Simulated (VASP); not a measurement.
The system is CuBiSeO.

```xyz
8
Lattice="3.9497 0.0000 0.0000 0.0000 3.9497 0.0000 0.0000 0.0000 9.0675" Properties=species:S:1:pos:R:3 pbc="T T T"
Bi    1.9749    0.0000    1.2678
Bi    0.0000    1.9749    7.7997
Se    0.0000    1.9749    2.9667
Se    1.9749    0.0000    6.1008
Cu    1.9749    1.9749    4.5338
Cu    0.0000    0.0000    4.5338
O     0.0000    0.0000    0.0000
O     1.9749    1.9749    0.0000
```

The cell is a database's computed one.

```yaml
Program: VASP 6.6.1
Task: single point
Functional: PBE
Potentials_or_basis: VASP PAW PBE potentials, release 64 (Bi_d, Se, Cu, O)
Cutoff: 520 eV
k_mesh: 7 × 7 × 3
Occupations: fermi-dirac, width 0.05 eV
Spin: no spin polarisation
```

On this cell: pressure 0.6 GPa; largest force 0.058 eV/Å; band gap on the k mesh 0.35 eV, indirect (least direct gap 0.48 eV).

The same run follows on a disturbed copy (atoms moved at random, drawn with an rms of 0.05 Å):

```
Bi Se Cu O
1.0
     3.94971    0.00000    0.00000
     0.00000    3.94971    0.00000
     0.00000    0.00000    9.06751
Bi Se Cu O
2 2 2 2
Direct
  0.50886 0.99732 0.14132
  0.00040 0.50722 0.86174
  0.00629 0.49662 0.32804
  0.49615 0.98118 0.67483
  0.49699 0.49348 0.49694
  0.99113 0.99002 0.49859
  0.99677 0.01144 0.99679
  0.49289 0.50614 0.99995
```

What does the disturbed cell give?

The energy moves by +4.5 meV/atom; pressure 0.7 GPa; largest force 0.453 eV/Å; band gap on the k mesh 0.37 eV, indirect (least direct gap 0.51 eV).

Forces on the atoms (eV/Å):
```
Bi  -0.117  0.119 -0.149
Bi  -0.054  0.030 -0.296
Se  -0.138 -0.058 -0.169
Se  -0.013  0.227 -0.181
Cu   0.073 -0.069  0.143
Cu   0.022  0.065  0.121
O    0.042 -0.286  0.349
O    0.183 -0.027  0.182
```

Stress tensor (GPa, compression positive):
```
 0.62  0.02 -0.07
 0.02  0.82  0.25
-0.07  0.25  0.77
```

Caveats: spin-orbit coupling is left out, which as a rule narrows the gap of such compounds by several tenths of an eV; an odd mesh through Γ misses points on the zone boundary, where band edges often lie.

Of two timed runs behind this (PBE single point; inputs of 8 atoms), the shorter took 90 s of wall time and the longer 6 min, on one MPI rank of Intel Xeon 6975P-C (Granite Rapids). Launch command: `mpirun -np 1 vasp_std > vasp.out`. The hosts were shared, so the times are rough.
